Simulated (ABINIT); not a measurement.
Crystal: ZrO2.

```
Zr O
1.0
     5.26000    0.00000    0.00000
     0.00000    5.06800    0.00000
     0.00000    0.00000    5.07700
Zr O
4 8
Direct
  0.53000 0.73300 0.25000
  0.47000 0.26700 0.75000
  0.03000 0.26700 0.25000
  0.97000 0.73300 0.75000
  0.72900 0.46300 0.50000
  0.27100 0.53700 0.00000
  0.22900 0.53700 0.50000
  0.77100 0.46300 0.00000
  0.86100 0.93200 0.39400
  0.13900 0.06800 0.89400
  0.36100 0.06800 0.39400
  0.63900 0.93200 0.89400
```

Measurements of this composition are mostly on another form, of space group No. 14.

Base run:

* Program: ABINIT 10.8.3 (patched build)
* Functional: PBEsol
* Potentials or basis: JTH PAW PBE v2.0
* Cutoff: 626 eV
* k mesh: 3 × 3 × 3
* Occupations: fermi-dirac, width 0.05 eV
* Spin: no spin polarisation

Its results: band gap on the k mesh 3.85 eV, indirect (least direct gap 4.07 eV); pressure -1.4 GPa; largest force 0.217 eV/Å.

Problem. After a change of settings the same cell gave: band gap on the k mesh 3.81 eV, indirect (least direct gap 4.03 eV); pressure -7.0 GPa; largest force 0.217 eV/Å. Which change was it?
A. functional from PBEsol to PBE
B. functional from PBEsol to PBE; k mesh from 3 × 3 × 3 to 5 × 5 × 5
C. functional from PBEsol to LDA; potentials or basis from JTH PAW PBE v2.0 to JTH PAW LDA v2.0

Solution. C.

Caveats: the PAW data sets were made with another functional, which shifts forces and pressure a little (some runs).

Not every run made on this cell is shown here.

Time and hardware: 5 timed runs behind this (inputs of 12 atoms) needed 7.9 to 14 min of wall time each (median 12 min), on 1 to 4 threads or MPI ranks of various Arm Neoverse and Intel Xeon processors. Of these: LDA band structure, 11 min on one thread; PBE band structure, 12 min on one thread; PBEsol band structure, 12 min on one thread; PBE single point, 14 min on one thread. Each time covers all that its run computed. The hosts were shared with other jobs.
